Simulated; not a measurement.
Straining ScAg2

These are results of DFT PBE, scalar-relativistic, plane waves, PAW, not measurements. Settings: 420 eV cutoff, 10×10×4 k-mesh, Gaussian smearing of 0.10 eV, no spin polarisation.

Starting point, cell and atoms relaxed:

```xyz
6
Lattice="3.5683 0.0000 0.0000 0.0000 3.5683 0.0000 0.0000 0.0000 8.9660" Properties=species:S:1:pos:R:3 pbc="T T T"
Sc    0.0000    0.0000    0.0000
Sc    1.7842    1.7842    4.4830
Ag    1.7842    1.7842    1.4903
Ag    0.0000    0.0000    2.9928
Ag    0.0000    0.0000    5.9733
Ag    1.7842    1.7842    7.4758
```

Deformation: biaxial strain in the a-b plane, with the length and tilt of c and the atoms relaxed, all within the symmetry that the strain leaves. Energies are extrapolated to zero smearing. Stress is positive in compression, on the Cartesian axes of the cell above. On this cell's mesh the reference holds a stress of up to 0.16 GPa.

```csv
strain (%),ΔE (meV/atom),a (Å),b (Å),c (Å),σxx (GPa),σyy (GPa),σzz (GPa)
-3.0,14.4,3.461,3.461,9.233,4.31,4.31,0.00
-2.0,6.0,3.497,3.497,9.136,2.80,2.80,0.00
-1.0,1.3,3.533,3.533,9.051,1.31,1.31,-0.01
+0.0,0.0,3.568,3.568,8.966,-0.08,-0.08,0.16
+1.0,2.2,3.604,3.604,8.907,-1.54,-1.54,0.00
+2.0,7.6,3.640,3.640,8.845,-2.83,-2.83,0.00
+3.0,16.0,3.675,3.675,8.788,-4.04,-4.04,0.00
```

Wall time of the runs with 6 atoms in the input, where recorded: PBE single point, 12 s; PBE cell relaxation (6 runs), 79 to 93 s each. They ran on one thread (processor not recorded). The times give a sense of scale, and aren't a controlled comparison. The program was a development build.
